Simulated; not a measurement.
A plane-wave DFT run (scalar-relativistic PAW potentials unless the input names others): input and command.

```yaml
crystal:
  lattice:
    - [0.1204234855, 2.752536811, 2.752536811]
    - [2.752536811, 0.1204234855, 2.752536811]
    - [2.8729602965, 2.8729602965, 0.0]
  atoms:
    - { symbol: Ga, position: [0.0, 0.0, 0.0] }
    - { symbol: P, position: [0.75, 0.75, 0.75] }
basis:
  ecutwfc: 420
kpoints:
  mp_grid: { grid: [8, 7, 9] }
hamiltonian:
  xc: pbe
scf:
  occupations: { method: gaussian, width: 0.05 }
  max_iter: 50
output:
  forces: true
  eigenvalues: true
  stress: true
```

```bash
dft run input.yaml --threads 1 --pin off --max-ram 2560MiB --backend cpu --events-out ev --progress --plain --runs-dir out
```

Abridged log:
```
Warning: crystal.symmetry: narrowed to the stabiliser of the k-point mesh — unitary ops 4 → 1; excluded 3 operations that carry a point of the 8×7×9 mesh (shift [0, 0, 0]) off the mesh (the run samples exactly the mesh kpoints.mp_grid names, as under crystal.symmetry.detect: false, and its converged state has the mesh's symmetry, not the crystal's; ε∞, the Born charges and the force constants of a linear response (`dielectric:` by the response, `phonons.method: dfpt`) are averaged over those of the crystal's operations that the state keeps within a tolerance, where `mesh_tensors`, `unaveraged_ ...
Pseudopotentials: kind: paw
Pseudopotential: Ga, paw, valence charge 13, recommended cutoff 420 eV (normal)
Pseudopotential: P, paw, valence charge 5, recommended cutoff 420 eV (normal)
Functional definition: PBE
Crystal: 2 atoms, lattice volume = 41.629 Å³
Basis set: ecut = 420 eV, 821 PW (Γ), exchange–correlation on 54×54×60 points (8 copies of the dense FFT grid, shifted against one another)
Bands: 13, of which v1, the nominal top of the filled ones, is band 9 counted from 1 (8 counted from 0)
Symmetry: 1 space group operations
k-points: 253 of 504 (time reversal used)
Initial density: superposition of atomic densities (neutral atoms: chi_scale 0, normalization atom), corrected by the library's trained network
Initial wavefunctions: pseudopotential atomic-orbital guess
Functional: x = pbe(κ = 0.804, μ = 0.21951497), c = pbe(β = 0.06672455)
SCF iter   1: F=—  HF=-4539.475472 eV  |F-HF|=—  |Δ(HF+E_count)|=         —  Δρ=1.44e-3  dr2=1.06e-3  ethr=1.77e-3  ⟨swp⟩=6.2  Hψ=21565  notcnv=0
SCF iter   2: F=—  HF=-4539.474633 eV  |F-HF|=—  |Δ(HF+E_count)|=   8.39e-4  Δρ=1.16e-3  dr2=3.94e-4  ethr=5.87e-6  ⟨swp⟩=2.4  Hψ=8196  notcnv=0
SCF iter   3: F=—  HF=-4539.474466 eV  |F-HF|=—  |Δ(HF+E_count)|=   1.68e-4  Δρ=3.96e-4  dr2=5.30e-5  ethr=2.19e-6  ⟨swp⟩=2.2  Hψ=5266  notcnv=0
SCF iter   4: F=—  HF=-4539.474510 eV  |F-HF|=—  |Δ(HF+E_count)|=   4.44e-5  Δρ=1.32e-4  dr2=4.63e-6  ethr=2.94e-7  ⟨swp⟩=2.0  Hψ=5571  notcnv=0
SCF iter   5: F=—  HF=-4539.474509 eV  |F-HF|=—  |Δ(HF+E_count)|=   8.03e-7  Δρ=2.86e-5  dr2=4.55e-7  ethr=2.57e-8  ⟨swp⟩=2.0  Hψ=5554  notcnv=0
SCF iter   6: F=-4539.474510 eV  HF=-4539.474510 eV  |F-HF|=7.99e-9  |Δ(HF+E_count)|=   4.38e-7  Δρ=1.35e-5  dr2=4.35e-8  ethr=5.56e-10  ⟨swp⟩=7.0  Hψ=17714  notcnv=0
SCF 1 converged in 6 iterations: F = -4539.474510 eV  dr2 = 4.35e-8
SCF converged after 6 iterations
Free energy (F): -4539.474510 eV
Harris-Foulkes:  -4539.474510 eV  (|F-HF|=7.99e-9)
Internal energy: -4539.474510 eV  (E = F + TS)
E sigma→0 (E₀):  -4539.474510 eV
Fermi energy:    7.430552 eV
--- Forces (eV/Å), atoms counted from 1 ---
  atom   1  Ga     0.00058287     0.00159079    -0.60015008
  atom   2  P     -0.00058315    -0.00159169     0.60016507
--- Stress (GPa, compression-positive) ---
        1.061881      -7.329580       0.024246
       -7.329580       1.034673       0.000709
        0.024246       0.000709       0.680911
  P = ⅓ Tr σ = 0.9258 GPa (9.258 kbar)
```

One setting here is unusual or wrong in general: a mesh that breaks the symmetry (kpoints.mp_grid.grid: [8, 8, 8] → [8, 7, 9]). For this cell it did little harm to the result: the run converged in 6 SCF iterations (reference: 6) with an energy at zero smearing 0.27 meV/atom below the reference's, pressure 0.93 GPa, largest force 0.600 eV/Å, gap on the mesh 1.09 eV. The program drops the symmetry operations that the mesh breaks, which leaves more k-points to solve, 253 here. A reference run from the same start on usual settings converged with pressure 0.93 GPa, largest force 0.600 eV/Å, gap on the mesh 1.09 eV.

Time: 22 s on 1 thread of Intel(R) Xeon(R) Platinum 8259CL CPU @ 2.50GHz (Skylake/Cascade Lake), on a shared host, peak memory 0.54 GiB.